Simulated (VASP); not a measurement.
The system is SiO2.

```
Si O
1.0
     4.91656    0.00000    0.00000
    -2.45828    4.25786    0.00000
     0.00000    0.00000    5.43163
Si O
3 6
Direct
  0.00000 0.46880 0.33333
  0.53120 0.53120 0.00000
  0.46880 0.00000 0.66667
  0.14454 0.73144 0.54782
  0.58690 0.85546 0.88115
  0.26856 0.41310 0.21449
  0.41310 0.26856 0.78551
  0.85546 0.58690 0.11885
  0.73144 0.14454 0.45218
```

The cell comes from a database or a generator and needn't be the stable form of this composition.

- Program: VASP 6.6.1
- Task: relaxation of cell and atoms
- Functional: PBE
- Potentials or basis: VASP PAW PBE potentials, release 64 (Si, O)
- Cutoff: 600 eV
- k mesh: 7 × 7 × 6
- Occupations: gaussian, width 0.02 eV
- Spin: no spin polarisation

At the start: pressure 5.5 GPa; volume 12.63 Å³/atom.

Where does the relaxation end?

Over 29 steps the energy falls by 7.4 meV/atom and the volume is 13.38 Å³/atom (+5.9 %); space group P3_221 (No. 154, to 0.05 Å).

Step by step:
```
step  energy change (eV)  largest force (eV/Å)  pressure (GPa)  volume (Å³)
   1              0.0000                0.2753            5.45       113.71
   2              0.0514                0.4905           -6.65       120.93
   3             -0.0527                0.0636            0.01       116.64
   4             -0.0527                0.0584            0.15       116.58
   5             -0.0537                0.0463            0.13       116.72
   6             -0.0557                0.0989            0.08       117.15
   7             -0.0544                0.2202           -0.04       118.01
   8             -0.0561                0.1373            0.04       117.42
   9             -0.0564                0.1208            0.05       117.47
  10             -0.0571                0.0732            0.02       117.60
  11             -0.0576                0.0746           -0.06       117.88
  12             -0.0576                0.0657           -0.04       117.82
  13             -0.0578                0.0640           -0.02       117.83
  14             -0.0582                0.0614            0.01       117.87
  15             -0.0591                0.0558            0.02       117.96
  16             -0.0605                0.0448            0.07       118.12
  17             -0.0626                0.0253            0.20       118.46
  18             -0.0636                0.0354            0.37       119.13
  19             -0.0642                0.0379            0.02       119.50
  20             -0.0643                0.0512           -0.26       119.80
  21             -0.0653                0.0422           -0.24       119.99
  22             -0.0658                0.0456           -0.20       120.18
  23             -0.0659                0.0902           -0.12       120.57
  24             -0.0661                0.0624           -0.14       120.39
  25             -0.0658                0.0948            0.14       120.42
  26             -0.0664                0.0066           -0.03       120.40
  27             -0.0664                0.0078           -0.02       120.40
  28             -0.0664                0.0035            0.04       120.38
  29             -0.0664                0.0030            0.03       120.38
```

Final structure:
```xyz
9
Lattice="5.0228 0.0000 0.0000 -2.5114 4.3498 0.0000 0.0000 0.0000 5.5098" Properties=species:S:1:pos:R:3 pbc="T T T"
Si    3.8258    2.0731    1.8366
Si    1.3145    2.2767    0.0000
Si    2.3939    0.0000    3.6732
O    -1.0694    3.2392    2.9654
O     0.8286    3.6564    4.8020
O     0.2409    1.8041    1.1288
O     1.4420    1.1106    4.3810
O     2.7523    2.5457    0.7078
O     3.3399    0.6934    2.5444
```

Time and hardware: the PBE cell relaxation behind this (9 atoms in its input) took 6 min (wall time) on 4 MPI ranks of Intel Xeon Platinum 8559C (Emerald Rapids). The command was `mpirun -np 4 vasp_std > vasp.out`. The host was shared, so the time is rough.
